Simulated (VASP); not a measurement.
Crystal: ScC.

```
Sc C
1.0
     0.00000    2.34287    2.34287
     2.34287    0.00000    2.34287
     2.34287    2.34287    0.00000
Sc C
1 1
Direct
  0.00000 0.00000 0.00000
  0.50000 0.50000 0.50000
```

The cell comes from a database or a generator and needn't be the stable form of this composition.

- Program: VASP 6.6.1
- Task: single point
- Functional: PBE
- Potentials or basis: VASP PAW PBE potentials, release 64 (Sc_sv, C)
- Cutoff: 520 eV
- k mesh: 10 × 10 × 10
- Occupations: fermi-dirac, width 0.05 eV
- Spin: no spin polarisation

On this cell: pressure 0.0 GPa; largest force zero by symmetry; band gap on the k mesh none (metal or under the smearing width).

The same run follows on a disturbed copy (atoms moved at random, drawn with an rms of 0.05 Å):

```
CELL_PARAMETERS angstrom
0.00000 2.34287 2.34287
2.34287 0.00000 2.34287
2.34287 2.34287 0.00000
ATOMIC_POSITIONS crystal
Sc 0.00623 0.99861 0.00765
C 0.49229 0.51398 0.50625
```

**Question.** What does the disturbed cell give?

**Answer.** The energy (extrapolated to zero smearing) moves by +2.8 meV/atom; pressure 0.1 GPa; largest force 0.257 eV/Å; band gap on the k mesh none (metal or under the smearing width).

Forces on the atoms (eV/Å):
```
Sc   0.172 -0.190  0.017
C   -0.172  0.190 -0.017
```

Stress tensor (GPa, compression positive):
```
 0.18  0.05  0.00
 0.05  0.23  0.01
 0.00  0.01 -0.04
```

Cost: of two timed runs behind this (PBE single point; inputs of 2 atoms), the shorter took 10 s of wall time and the longer 94 s, on one MPI rank of Intel Xeon 6975P-C (Granite Rapids). Launch command: `mpirun -np 1 vasp_std > vasp.out`. The hosts were shared with other jobs, which can slow a run.
